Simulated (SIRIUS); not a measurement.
# TiRh (Pm-3m) in SIRIUS: equation of state

How stiff is TiRh in PBEsol, and what volume does it want? The cell is scaled to several volumes.

All numbers are computed with SIRIUS 7.12.0; they aren't measurements. Logs are shortened: lines on timing, memory, paths and dates and some standing lists are left out, and cuts for length are marked. The log counts tension as positive stress, the text compression.

## 1. The crystal as given

The structure is cubic, space group Pm-3m (No. 221). Conventional cell: a = 3.115 Å, b = 3.115 Å, c = 3.115 Å, α = 90.00°, β = 90.00°, γ = 90.00°. Rh (site symmetry m-3m) has 8 Ti at 2.70 Å as nearest neighbours. Around Ti (site symmetry m-3m) lie 8 Rh at 2.70 Å.

The cell comes from a database or a generator and needn't be the stable form of this composition.

## 2. Equation of state, PBEsol, 14.21 Å³/atom (volume scaled by 0.94)

File sirius.json:

```json
{
  "control": {
    "processing_unit": "cpu",
    "std_evp_solver_name": "lapack",
    "gen_evp_solver_name": "lapack",
    "verbosity": 2,
    "print_forces": false,
    "ortho_rf": true,
    "use_second_variation": true,
    "rmt_max": 3.0,
    "num_bands_to_print": 24,
    "save_wf": true
  },
  "parameters": {
    "electronic_structure_method": "full_potential_lapwlo",
    "xc_functionals": ["XC_GGA_X_PBE_SOL", "XC_GGA_C_PBE_SOL"],
    "core_relativity": "dirac",
    "valence_relativity": "iora",
    "num_fv_states": 26,
    "smearing": "fermi_dirac",
    "smearing_width": 0.0018374661,
    "pw_cutoff": 20,
    "gk_cutoff": 3.7,
    "lmax_apw": 11,
    "lmax_rho": 8,
    "lmax_pot": 8,
    "num_mag_dims": 0,
    "auto_rmt": 0,
    "ngridk": [9, 9, 9],
    "shiftk": [0, 0, 0],
    "num_dft_iter": 80,
    "energy_tol": 1e-07,
    "density_tol": 1e-05,
    "use_symmetry": true
  },
  "settings": {"tol_ne": 1e-10},
  "iterative_solver": {"type": "exact"},
  "mixer": {"type": "anderson", "beta": 0.5, "max_history": 8},
  "unit_cell": {
    "lattice_vectors": [[5.766704503, 0.0, 0.0], [0.0, 5.766704503, 0.0], [0.0, 0.0, 5.766704503]],
    "atom_types": ["Rh", "Ti"],
    "atom_files": {"Rh": "Rh.json", "Ti": "Ti.json"},
    "atoms": {"Rh": [[0.0, 0.0, 0.0]], "Ti": [[0.5, 0.5, 0.5]]}
  }
}
```

File Rh.json:

```json
{
  "name": "rhodium",
  "symbol": "Rh",
  "number": 45,
  "mass": 102.9055,
  "rmin": 1e-06,
  "rmt": 2.53,
  "nrmt": 800,
  "rinf": 15.89,
  "core": "1s2s2p3s3p3d",
  "valence": [
    {"basis": [{"enu": 0.18, "dme": 0, "n": 0, "auto": 0}, {"enu": 0.18, "dme": 1, "n": 0, "auto": 0}]},
    {"l": 0, "n": 1, "basis": [{"enu": 0.28, "dme": 0, "n": 0, "auto": 0}]},
    {"l": 1, "n": 2, "basis": [{"enu": 0.28, "dme": 0, "n": 0, "auto": 0}]},
    {"l": 2, "n": 3, "basis": [{"enu": 0.28, "dme": 0, "n": 0, "auto": 0}]},
    {"l": 3, "n": 4, "basis": [{"enu": 0.28, "dme": 0, "n": 0, "auto": 0}]}
  ],
  "lo": [
    {"l": 0, "basis": [{"enu": 0.28, "dme": 0, "n": 0, "auto": 0}, {"enu": 0.28, "dme": 1, "n": 0, "auto": 0}]},
    {
      "l": 0,
      "basis": [{"enu": -2.5764, "dme": 0, "n": 4, "auto": 1}, {"enu": -2.5764, "dme": 1, "n": 4, "auto": 1}]
    },
    {
      "l": 0,
      "basis": [{"enu": -2.5764, "dme": 1, "n": 4, "auto": 1}, {"enu": 0.28, "dme": 0, "n": 0, "auto": 0}]
    },
    {"l": 0, "basis": [{"enu": 0.28, "dme": 0, "n": 0, "auto": 0}, {"enu": 2.7796, "dme": 0, "n": 0, "auto": 0}]},
    {"l": 1, "basis": [{"enu": 0.28, "dme": 0, "n": 0, "auto": 0}, {"enu": 0.28, "dme": 1, "n": 0, "auto": 0}]},
    {
      "l": 1,
      "basis": [{"enu": -1.4062, "dme": 0, "n": 4, "auto": 1}, {"enu": -1.4062, "dme": 1, "n": 4, "auto": 1}]
    },
    {
      "l": 1,
      "basis": [{"enu": -1.4062, "dme": 1, "n": 4, "auto": 1}, {"enu": 0.28, "dme": 0, "n": 0, "auto": 0}]
    },
    {"l": 1, "basis": [{"enu": 0.28, "dme": 0, "n": 0, "auto": 0}, {"enu": 3.1546, "dme": 0, "n": 0, "auto": 0}]},
    {"l": 2, "basis": [{"enu": 0.28, "dme": 0, "n": 0, "auto": 0}, {"enu": 0.28, "dme": 1, "n": 0, "auto": 0}]},
    {"l": 2, "basis": [{"enu": 0.28, "dme": 1, "n": 0, "auto": 0}, {"enu": 0.28, "dme": 2, "n": 0, "auto": 0}]},
    {"l": 2, "basis": [{"enu": 0.28, "dme": 0, "n": 0, "auto": 0}, {"enu": 2.7172, "dme": 0, "n": 0, "auto": 0}]},
    {"l": 3, "basis": [{"enu": 0.28, "dme": 0, "n": 0, "auto": 0}, {"enu": 0.28, "dme": 1, "n": 0, "auto": 0}]},
    {"l": 3, "basis": [{"enu": 0.28, "dme": 0, "n": 0, "auto": 0}, {"enu": 2.9984, "dme": 0, "n": 0, "auto": 0}]}
  ],
  "free_atom": [... radial grid and density of the free atom, the start of the SCF ...]
}
```

File Ti.json:

```json
{
  "name": "titanium",
  "symbol": "Ti",
  "number": 22,
  "mass": 47.867,
  "rmin": 1e-06,
  "rmt": 2.38,
  "nrmt": 800,
  "rinf": 17.51,
  "core": "1s2s2p",
  "valence": [
    {"basis": [{"enu": 0.18, "dme": 0, "n": 0, "auto": 0}, {"enu": 0.18, "dme": 1, "n": 0, "auto": 0}]},
    {"l": 0, "n": 1, "basis": [{"enu": 0.28, "dme": 0, "n": 0, "auto": 0}]},
    {"l": 1, "n": 2, "basis": [{"enu": 0.28, "dme": 0, "n": 0, "auto": 0}]},
    {"l": 2, "n": 3, "basis": [{"enu": 0.28, "dme": 0, "n": 0, "auto": 0}]},
    {"l": 3, "n": 4, "basis": [{"enu": 0.28, "dme": 0, "n": 0, "auto": 0}]}
  ],
  "lo": [
    {"l": 0, "basis": [{"enu": 0.28, "dme": 0, "n": 0, "auto": 0}, {"enu": 0.28, "dme": 1, "n": 0, "auto": 0}]},
    {
      "l": 0,
      "basis": [{"enu": -1.8403, "dme": 0, "n": 3, "auto": 1}, {"enu": -1.8403, "dme": 1, "n": 3, "auto": 1}]
    },
    {
      "l": 0,
      "basis": [{"enu": -1.8403, "dme": 1, "n": 3, "auto": 1}, {"enu": 0.28, "dme": 0, "n": 0, "auto": 0}]
    },
    {"l": 0, "basis": [{"enu": 0.28, "dme": 0, "n": 0, "auto": 0}, {"enu": 3.1047, "dme": 0, "n": 0, "auto": 0}]},
    {"l": 1, "basis": [{"enu": 0.28, "dme": 0, "n": 0, "auto": 0}, {"enu": 0.28, "dme": 1, "n": 0, "auto": 0}]},
    {
      "l": 1,
      "basis": [{"enu": -0.9803, "dme": 0, "n": 3, "auto": 1}, {"enu": -0.9803, "dme": 1, "n": 3, "auto": 1}]
    },
    {
      "l": 1,
      "basis": [{"enu": -0.9803, "dme": 1, "n": 3, "auto": 1}, {"enu": 0.28, "dme": 0, "n": 0, "auto": 0}]
    },
    {"l": 1, "basis": [{"enu": 0.28, "dme": 0, "n": 0, "auto": 0}, {"enu": 3.5284, "dme": 0, "n": 0, "auto": 0}]},
    {"l": 2, "basis": [{"enu": 0.28, "dme": 0, "n": 0, "auto": 0}, {"enu": 0.28, "dme": 1, "n": 0, "auto": 0}]},
    {"l": 2, "basis": [{"enu": 0.28, "dme": 1, "n": 0, "auto": 0}, {"enu": 0.28, "dme": 2, "n": 0, "auto": 0}]},
    {"l": 2, "basis": [{"enu": 0.28, "dme": 0, "n": 0, "auto": 0}, {"enu": 3.034, "dme": 0, "n": 0, "auto": 0}]},
    {"l": 3, "basis": [{"enu": 0.28, "dme": 0, "n": 0, "auto": 0}, {"enu": 0.28, "dme": 1, "n": 0, "auto": 0}]},
    {"l": 3, "basis": [{"enu": 0.28, "dme": 0, "n": 0, "auto": 0}, {"enu": 3.3518, "dme": 0, "n": 0, "auto": 0}]}
  ],
  "free_atom": [... radial grid and density of the free atom, the start of the SCF ...]
}
```

File sirius_start.json:

```json
{
  "control": {
    "processing_unit": "cpu",
    "std_evp_solver_name": "lapack",
    "gen_evp_solver_name": "lapack",
    "verbosity": 1,
    "print_forces": false,
    "ortho_rf": true,
    "use_second_variation": true,
    "rmt_max": 3.0,
    "num_bands_to_print": 24,
    "save_wf": false
  },
  "parameters": {
    "electronic_structure_method": "full_potential_lapwlo",
    "xc_functionals": ["XC_LDA_X", "XC_LDA_C_PW"],
    "core_relativity": "dirac",
    "valence_relativity": "iora",
    "num_fv_states": 26,
    "smearing": "fermi_dirac",
    "smearing_width": 0.0055123983,
    "pw_cutoff": 20,
    "gk_cutoff": 2.96,
    "lmax_apw": 11,
    "lmax_rho": 8,
    "lmax_pot": 8,
    "num_mag_dims": 0,
    "auto_rmt": 0,
    "ngridk": [4, 4, 4],
    "shiftk": [0, 0, 0],
    "num_dft_iter": 30,
    "energy_tol": 0.01,
    "density_tol": 0.05,
    "use_symmetry": true
  },
  "settings": {"tol_ne": 1e-10},
  "iterative_solver": {"type": "exact"},
  "mixer": {"type": "anderson", "beta": 0.5, "max_history": 8},
  "unit_cell": {
    "lattice_vectors": [[5.766704503, 0.0, 0.0], [0.0, 5.766704503, 0.0], [0.0, 0.0, 5.766704503]],
    "atom_types": ["Rh", "Ti"],
    "atom_files": {"Rh": "Rh.json", "Ti": "Ti.json"},
    "atoms": {"Rh": [[0.0, 0.0, 0.0]], "Ti": [[0.5, 0.5, 0.5]]}
  }
}
```

Potentials or basis: all-electron FP-LAPW, apw+lo standard.

Launch:

```sh
> OMP_NUM_THREADS=1 sirius.scf --input=sirius_start.json --output=start.json
> OMP_NUM_THREADS=1 sirius.scf --input=sirius.json --output=output.json --task=1
```

Log:

```text
[info] SIRIUS version : 7.12.0
[info] number of MPI ranks           : 1
[info] MPI grid                      : 1 1
[info] maximum number of OMP threads : 1
[fft] FFT context for density and potential
[fft] =====================================
[fft]   plane wave cutoff                     : 20
[fft]   grid size                             : 40 40 40   total : 64000
[fft]   grid limits                           : -19 20   -19 20   -19 20
[fft]   number of G-vectors within the cutoff : 25725
[fft]   number of G-shells                    : 708
[fft] FFT context for coarse grid
[fft] =====================================
[fft]   plane wave cutoff                     : 7.4
[fft]   grid size                             : 16 16 16   total : 4096
[fft]   grid limits                           : -7 8   -7 8   -7 8
[fft]   number of G-vectors within the cutoff : 1357
[fft]   number of G-shells                    : 55
[unit cell] lattice vectors
[unit cell]   a1 :       5.7667045030      0.0000000000      0.0000000000
[unit cell]   a2 :       0.0000000000      5.7667045030      0.0000000000
[unit cell]   a3 :       0.0000000000      0.0000000000      5.7667045030
[unit cell] reciprocal lattice vectors
[unit cell]   b1 :       1.0895625576      0.0000000000      0.0000000000
[unit cell]   b2 :       0.0000000000      1.0895625576      0.0000000000
[unit cell]   b3 :       0.0000000000      0.0000000000      1.0895625576
[unit cell] unit cell volume :       191.77107100 [a.u.^3]
[unit cell] 1/sqrt(omega)    :         0.07221185
[unit cell] MT volume        :       124.30464897 (64.82%)
[unit cell] IT volume        :        67.46642203 (35.18%)
[unit cell] number of atom types : 2
[unit cell] type id : 0 symbol : Rh mt_radius :   2.530000 num_atoms : 1
[unit cell] type id : 1 symbol : Ti mt_radius :   2.380000 num_atoms : 1
[unit cell] total number of atoms : 2
[unit cell] number of symmetry classes : 2
[... 374 lines left out ...]
[diagonalize] ik:    4   -2.518921   -1.723354   -1.342407   -1.338525   -1.338525   -0.860145   -0.850659   -0.850659    0.193212    0.223033    0.241315    0.278836    0.278836    0.314848    0.336402    0.392376    0.392376    0.408320    0.439976    0.505123    0.955275    0.955275    0.971519    0.978661
[diagonalize] ...
[diagonalize] ik:   30   -2.518552   -1.721992   -1.342387   -1.342371   -1.339820   -0.858146   -0.858105   -0.853387    0.195916    0.220470    0.232687    0.234027    0.325474    0.338490    0.374687    0.383377    0.440698    0.470883    0.561479    0.582146    0.702125    0.749428    0.841517    0.872364
[diagonalize] ik:   31   -2.518580   -1.722099   -1.341400   -1.341366   -1.341366   -0.856516   -0.856516   -0.856286    0.215061    0.233621    0.233621    0.270483    0.271148    0.271148    0.393539    0.393539    0.449100    0.449100    0.537462    0.686634    0.686634    0.726998    0.861502    0.861502
[diagonalize] ik:   32   -2.518522   -1.721894   -1.342263   -1.341339   -1.341232   -0.858264   -0.856550   -0.856138    0.210817    0.229524    0.231154    0.269129    0.272007    0.315800    0.374759    0.386571    0.448148    0.465316    0.577736    0.626312    0.738560    0.745615    0.806474    0.807649
[diagonalize] ik:   33   -2.518464   -1.721690   -1.342171   -1.342167   -1.341158   -0.858199   -0.858182   -0.856318    0.211633    0.227733    0.228031    0.262374    0.311964    0.316194    0.363821    0.376254    0.458065    0.471501    0.616052    0.645199    0.700390    0.749476    0.777910    0.832304
[diagonalize] ik:   34   -2.518406   -1.721494   -1.342049   -1.342025   -1.342025   -0.858263   -0.858263   -0.858166    0.220836    0.225340    0.225340    0.301808    0.301808    0.305646    0.360709    0.360709    0.472116    0.472116    0.663136    0.709885    0.710638    0.710638    0.775770    0.775770
[generate_core_charge_density] atom class : 0
[generate_core_charge_density]   n,l,k : 1 0 1  energy :        -845.23238890
[generate_core_charge_density]   n,l,k : 2 0 1  energy :        -122.09562213
[generate_core_charge_density]   n,l,k : 2 1 1  energy :        -113.02744371
[generate_core_charge_density]   n,l,k : 2 1 2  energy :        -107.71728278
[generate_core_charge_density]   n,l,k : 3 0 1  energy :         -21.39713326
[generate_core_charge_density]   n,l,k : 3 1 1  energy :         -17.84835509
[generate_core_charge_density]   n,l,k : 3 1 2  energy :         -16.93448656
[generate_core_charge_density]   n,l,k : 3 2 2  energy :         -10.64648925
[generate_core_charge_density]   n,l,k : 3 2 3  energy :         -10.46615072
[generate_core_charge_density] atom class : 1
[generate_core_charge_density]   n,l,k : 1 0 1  energy :        -178.11504390
[... 26 lines left out ...]
[find] valence_eval_sum               :     -17.94907505
[find] core_eval_sum                  :   -3331.65720924
[find] kinetic energy                 :    5845.85304574
[find] enuc                           :   -6822.84501277
[find] <rho|V^{XC}>                   :    -233.47383122
[find] <rho|E^{XC}>                   :    -177.85200721
[find] <mag|B^{XC}>                   :       0.00000000
[find] <rho|V^{H}>                    :   -8961.98549881
[find] smearing (-TS)                 :      -0.00106490
[find] SCF correction                 :      -0.00002564
[find] Total energy                   :   -5635.83674928 (Ha),  -11271.67349856 (Ry)
[find] Free energy (E-TS)             :   -5635.83781418 (Ha),  -11271.67562835 (Ry)
[find] band gap (eV)                  :       0.00000000
[find] Efermi                         :       0.39583412
[find] iteration : 7, RMS (target) : 8.0729e-06 (1.0000e-05) , energy difference (target) : 8.1979e-08 (1.0000e-07)
[find] converged after 8 SCF iterations!
[find] Charges and magnetic moments
[find] --------------------------------------------------------------------------------
[find] atom      charge    core leakage
[find] --------------------------------------------------------------------------------
[find]    0   44.114907    2.195988e-08
[find]    1   20.429869    7.600219e-10
[find] total core leakage    : 2.27198987e-08
[find] interstitial charge   : 2.455222
[find] total charge          : 66.999997
[find] Energy
[find] --------------------------------------------------------------------------------
[find] valence_eval_sum               :     -17.94907505
[find] core_eval_sum                  :   -3331.65720924
[find] kinetic energy                 :    5845.85304574
[find] enuc                           :   -6822.84501277
[find] <rho|V^{XC}>                   :    -233.47383122
[find] <rho|E^{XC}>                   :    -177.85200721
[find] <mag|B^{XC}>                   :       0.00000000
[find] <rho|V^{H}>                    :   -8961.98549881
[find] smearing (-TS)                 :      -0.00106490
[find] SCF correction                 :      -0.00002564
[find] Total energy                   :   -5635.83674928 (Ha),  -11271.67349856 (Ry)
[find] Free energy (E-TS)             :   -5635.83781418 (Ha),  -11271.67562835 (Ry)
[find] band gap (eV)                  :       0.00000000
[find] Efermi                         :       0.39583412
```

Run time: 64 s. Hardware: 1 thread of Arm Neoverse V1, shared host; peak memory 0.42 GiB.

What came out:

* Free energy: -153358.9596 eV
* Band gap on the k mesh: none (metal or under the smearing width)
* All electrons inside the program's atomic spheres: Rh 44.11; Ti 20.43 (radii Rh 2.53, Ti 2.38 bohr)

(Continued in part 2 of 4.)
